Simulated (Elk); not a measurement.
**ScAs: a single-point run**

Wanted: a converged single-point run for ScAs, and a check of what comes out.

Method: DFT, LDA (Perdew-Wang), all-electron APW+lo, Dirac cores, scalar-relativistic bands, in Elk 11.2.3 with local patches.

2 further runs of the same task are left out: 2 for a known fault of the program.

## Step 1: The starting structure

Symmetry: Fm-3m, No. 225, cubic system. The conventional cell has a = 5.482 Å, b = 5.482 Å, c = 5.482 Å, α = 90.00°, β = 90.00°, γ = 90.00°. Sc (site symmetry m-3m) has 6 As at 2.74 Å as nearest neighbours. As (site symmetry m-3m) has 6 Sc at 2.74 Å as nearest neighbours.

As a file:

```
CELL_PARAMETERS angstrom
0.00000 2.74113 2.74113
2.74113 0.00000 2.74113
2.74113 2.74113 0.00000
ATOMIC_POSITIONS crystal
Sc 0.00000 0.00000 0.00000
As 0.50000 0.50000 0.50000
```

## Step 2: Running it

The input, elk.in:

```
tasks
  0
  110
  115

xctype
  3

rgkmax
  9

gmaxvr
  12

lmaxapw
  6

lmaxo
  6

lmaxi
  4

nrmtscf
  1.5

nempty
  6

epspot
  1e-06

epsengy
  0.0001

maxscl
  60

swidth
  0.008

stype
  0

lradstp
  2

mixtype
  3

hmaxvr
  4

nxoapwlo
  1

tforce
  .true.

sppath
  './'

avec
  0.00000000000 5.17998003716 5.17998003716
  5.17998003716 0.00000000000 5.17998003716
  5.17998003716 5.17998003716 0.00000000000

atoms
  2
  'Sc.in'
  1
  0.000000000000 0.000000000000 0.000000000000   0.000 0.000 0.000
  'As.in'
  1
  0.500000000000 0.500000000000 0.500000000000   0.000 0.000 0.000

ngrid
  8 8 8
```

Elk's species files are used as shipped, but for the radius rmt:

```
Sc.in: 0.436436E-06    1.9000    47.5162    500    : rminsp, rmt, rmaxsp, nrmt
As.in: 0.348155E-06    1.9000    44.7786    500    : rminsp, rmt, rmaxsp, nrmt
```

Run with:

```console
> OMP_NUM_THREADS=1 elk
```

Q: Will this input give a usable result? If not, why, and what should change?

Nothing was computed: the input was turned down at the start. Its message: «Error(readinput): invalid block name : ngrid  »

The parser met a name that isn't among its keywords: a slip in spelling.

What to do: correct the name of the key.

The Elk run behind this (2 atoms in its input) lasted 0.01 s of wall time on one thread of AMD EPYC 9R45 (Zen 5). The host was shared, so the time is rough.
